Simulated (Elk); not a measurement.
Compton profiles of AlP (F-43m)

```
CELL_PARAMETERS angstrom
0.00000 2.72550 2.72550
2.72550 0.00000 2.72550
2.72550 2.72550 0.00000
ATOMIC_POSITIONS crystal
Al 0.00000 0.00000 0.00000
P 0.75000 0.75000 0.75000
```

The conventional cell has a = 5.451 Å, b = 5.451 Å, c = 5.451 Å, α = 90.00°, β = 90.00°, γ = 90.00°. Around Al (atom 1) lie 4 P at 2.36 Å. Around P (atom 2) lie 4 Al at 2.36 Å.

Computed, not measured; unless marked otherwise by LDA, all-electron APW+lo in Elk 11.2.3 with local patches, scalar-relativistic. k mesh 8×8×8, Fermi-Dirac smearing of 0.027 eV, RKmax 7.5. Cell and positions are as listed in the database, not relaxed.

The momentum density of the 14 electrons in bands (cores left out) is summed up to 8 bohr⁻¹ and integrated over planes: J(p) = ∬ ρ(p) d²p⊥, in electrons a cell per bohr⁻¹, impulse approximation, no correlation correction.

Question: What are the directional profiles (Cartesian directions)?

Answer: 

```
p (bohr⁻¹)  J[100]  J[110]  J[111]
      0.00   6.284   6.365   6.281
      0.25   6.090   6.033   6.004
      0.50   5.009   4.831   5.047
      0.75   3.202   3.523   3.265
      1.00   1.770   1.688   1.778
      1.25   1.224   1.188   1.212
      1.50   1.014   1.017   1.016
      1.75   0.884   0.886   0.885
      2.00   0.778   0.774   0.773
      2.25   0.679   0.679   0.671
      2.50   0.587   0.589   0.577
      2.75   0.502   0.500   0.496
      3.00   0.426   0.425   0.429
      3.25   0.359   0.360   0.368
      3.50   0.301   0.302   0.308
      3.75   0.251   0.250   0.251
      4.00   0.209   0.208   0.203
```

Question: How many electrons have |p| along the first direction under 4 bohr⁻¹, and how large is the anisotropy?

Answer: Twice the area under J[100] is 13.16 (the cutoff trims the planes, and the coarse grid in p adds an error of a per cent or so) of 14; the rest lies at higher momentum, in the tails that orthogonality to the cores and any tightly bound shells give, or beyond the cutoff. Against J[100], the largest difference is J[110] − J[100] near p = 0.75, 0.321, or 5.1 % of J(0).

Known limits: an audit marked the listed cell as up to 0.3 per cent off later refinements; this read-out of Elk was held against a second program or published values on a few crystals only; momentum cutoff trims the tails of tight shells.

Run time: the Elk run behind this (2 atoms in its input, one SCF iteration) took 56 s on one thread of Arm Neoverse V1. Launch command: `OMP_NUM_THREADS=1 elk`. The host was shared, so the time is rough.
